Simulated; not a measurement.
**Notes on MgTePb₂O₆**

```
O Pb Te Mg
1.0
     0.00000    4.01160    4.01160
     4.01160    0.00000    4.01160
     4.01160    4.01160    0.00000
O Pb Te Mg
6 2 1 1
Direct
  0.73930 0.26070 0.26070
  0.26070 0.73930 0.26070
  0.26070 0.73930 0.73930
  0.73930 0.26070 0.73930
  0.26070 0.26070 0.73930
  0.73930 0.73930 0.26070
  0.25000 0.25000 0.25000
  0.75000 0.75000 0.75000
  0.50000 0.50000 0.50000
  0.00000 0.00000 0.00000
```

Method: PBE, no spin polarisation; PAW, plane waves to 420 eV, 6×6×6 Γ-centred mesh, fermi-dirac occupations (width 0.1 eV), atoms fixed.

Stress: The pressure is 4.0 GPa (compression positive), so with the atoms held at these fractions the cell would first expand.
Charges: Bader charges in e: Mg +1.76, Te +3.32, Pb +1.38, O -1.31. In the mean Te gives up most and O takes most.
Contacts: O–Te at 1.92 Å: least valence density 0.97 e/Å³ and ELF 0.39 there. O–Mg at 2.09 Å: least valence density 0.24 e/Å³ and ELF 0.04 there, a closed-shell (ionic or weak) contact. Pb–O at 2.84 Å: least valence density 0.16 e/Å³ and ELF 0.10 there, a closed-shell (ionic or weak) contact. Both are smooth PAW fields, read partly inside the augmentation spheres.
Electronic structure: The gap is 2.71 eV, indirect (the least direct gap found is 2.75 eV).

Origin: a database entry at a rescaled volume. Caveats: no spin-orbit coupling, which can shift this gap by tenths of an eV.

It took 60 s on 1 thread of Intel(R) Xeon(R) 6975P-C (Granite Rapids), on a shared host, peak memory 0.62 GiB, starting from a saved density. The time holds forces, stress, Bader, DOS, bands, ELF.
